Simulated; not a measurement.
## NbRh₃ from LDA upwards

The starting cell is an entry of the Crystallography Open Database (1959):

```
CELL_PARAMETERS angstrom
3.86500 0.00000 0.00000
0.00000 3.86500 0.00000
0.00000 0.00000 3.86500
ATOMIC_POSITIONS crystal
Nb 0.00000 0.00000 0.00000
Rh 0.00000 0.50000 0.50000
Rh 0.50000 0.00000 0.50000
Rh 0.50000 0.50000 0.00000
```

Atoms and cell were relaxed at zero pressure with plane-wave PAW DFT (one set of PAW datasets, made under PBE, for all functionals; 420 eV; 8×8×8 Γ-centred mesh, fermi-dirac occupations of width 0.100 eV; no spin polarisation, no spin-orbit coupling, no dispersion correction), keeping the symmetry (Pm-3m, No. 221).

Question: Which functional gives the smallest cell, and how wide is the spread?

Answer: The relaxed conventional cells:

```
functional  a (Å)  volume (Å³/atom)  formation energy (eV/atom)
       LDA  3.821             13.94                      -0.553
    PBEsol  3.846             14.22                      -0.546
       PBE  3.892             14.74                      -0.533
 the entry  3.865             14.43                           –
```

LDA gives the smallest volume and PBE the largest, 5.7 % more, the usual order, since LDA overbinds and PBE's gradient terms loosen the lattice. Against the entry's volume: LDA -3.4 %, PBEsol -1.5 %, PBE +2.1 %. No verdict is drawn from this: the entry is old or was flagged in a check, so the entry may be off as well as the functionals. The formation energies span 0.02 eV an atom, lowest under LDA.

Caveats: each relaxation keeps the start's symmetry, so a distorted cell may lie lower; computed cells are at 0 K with fixed nuclei, while the entry holds thermal expansion, often some tenths of a per cent in volume and more in soft crystals; formation energies are at zero smearing against the elements' usual phases under the same functional, gases as free molecules, uncorrected.

Run times: 4 timed runs behind this (inputs of 4 atoms) needed 9.7 to 12 s of wall time each, on 2 threads of Intel Xeon Platinum 8375C (Ice Lake). Launch command: `dft run input.yaml --threads 2 --pin off --max-ram 5632MiB --backend cpu --events-out ev --progress --plain --runs-dir out`. The hosts were shared, and the program was a development build.
